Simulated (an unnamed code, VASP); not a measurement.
**LiCl in VASP and in the unnamed code**

File INCAR:

```
SYSTEM = LiCl
ALGO = Normal
EDIFF = 1E-6
EDIFFG = -0.01
ENCUT = 600
GGA = PE
IBRION = 2
ISIF = 3
ISMEAR = -1
LASPH = .True.
LCHARG = .False.
LREAL = .False.
LWAVE = .False.
NELM = 60
NSW = 60
PREC = Accurate
SIGMA = 0.05
```

KPOINTS

```
k-points
0
Gamma
  9 9 9
  0 0 0
```

Contents of POSCAR:

```
LiCl
1.0
    0.0000000000      2.5647700000      2.5647700000
    2.5647700000      0.0000000000      2.5647700000
    2.5647700000      2.5647700000      0.0000000000
Cl Li
1 1
Direct
    0.5000000000      0.5000000000      0.5000000000
    0.0000000000      0.0000000000      0.0000000000
```

The input input.yaml:

```yaml
crystal:
  lattice:
    - [0.0, 2.56477, 2.56477]
    - [2.56477, 0.0, 2.56477]
    - [2.56477, 2.56477, 0.0]
  atoms:
    - { symbol: Cl, position: [0.5, 0.5, 0.5] }
    - { symbol: Li, position: [0.0, 0.0, 0.0] }
hamiltonian:
  xc: pbe
  pseudopotentials: { kind: paw }
kpoints:
  mp_grid: { grid: [9, 9, 9] }
scf:
  occupations: { method: fermi_dirac, width: 0.05 }
output:
  forces: true
  stress: true
relax:
  f_tol: 0.01
  max_steps: 40
  cell: { stress_tol: 0.05 }
```

Alike in both runs: task relaxation of cell and atoms; functional PBE; k mesh 9 × 9 × 9; occupations fermi-dirac, width 0.05 eV; no spin polarisation.

|  | VASP | unnamed code |
| --- | --- | --- |
| version | VASP 6.6.1 | unnamed code |
| potentials or method | VASP PAW PBE potentials, release 64 (Cl, Li_sv) | unnamed-code PAW |
| plane-wave cutoff (eV) | 600 | 420 |
| valence electrons in the cell | 10 | 10 |

|  | VASP | unnamed code | unnamed code less VASP |
| --- | --- | --- | --- |
| relaxed volume (Å³/atom) | 17.02 | 17.08 | +0.061 |
| relaxed cell length with the largest relative difference (Å) | 3.637 | 3.642 | +0.0043 |

Caveats: the cutoff is under 1.25 times the usual one of these potentials, so pressure, stress and relaxed cells hold a basis-set (Pulay) error (VASP); the plane-wave basis is chosen anew once the cell has moved, so the energies of steps on either side of that aren't comparable (unnamed code). PBE usually gives volumes a little too large and moduli too small. A k mesh can miss the band edges.

Cost of the runs:

|  | VASP | unnamed code |
| --- | --- | --- |
| wall time | not given | 2.5 s |
| run on | 1 core | 2 threads |
| processor | Intel Xeon Platinum 8259CL (Skylake/Cascade Lake) | Arm Neoverse N1 |
| launch command | `mpirun -np 1 vasp_std > vasp.out` | `dft run input.yaml --threads 2 --pin off --max-ram 5632MiB --backend cpu --events-out ev --progress --plain --runs-dir out` |

Each time is that of a single run on a shared host, so it is rough. The unnamed code's time covers its whole relaxation, of 4 steps. The unnamed code was a development build. These times show the scale of the cost.
